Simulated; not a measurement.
HfRu: how the free axis answers a strain

HfRu, Pm-3m, a = 3.209 Å. The structure is a COD entry; whether it is the stable form wasn't checked. The program: PBEsol, PAW, 420 eV, Γ-centred 16×16×16 mesh on 2 atoms, Gaussian smearing 0.10 eV; no spin polarisation. Series: uniaxial strain along c, with a, b and atoms relaxed; x is the strain in per cent. y is the change of a in per cent of 3.209 Å.

```tsv
x (%)	y (%)
-3.0	?
-2.0	0.46
-1.0	0.22
0.0	0.00
1.0	-0.24
2.0	-0.47
3.0	-0.70
```

Task: Fit y = c1 x + c2 x² to the other rows, say what c1 measures, and predict the missing y.

Result: Least squares on the rows shown. y = −0.2312 x − 0.001030 x². So −c1 = 0.231 is Poisson's ratio for this pair of axes. At x = -3.0 the fit asked for gives 0.68 %. The run gave 0.70 %, so the fit is 0.02 % too low, a small miss on the scale of the series.

Spin–orbit coupling is left out, which can shift energies with elements as heavy as these.

Run times: 7 of the runs behind this (inputs of 2 atoms) took 7.7 to 28 s of wall time each (median 27 s), on one thread of AMD EPYC 9R45 (Zen 5) or Arm Neoverse V1. The hosts were shared with other jobs. The program was a development build.
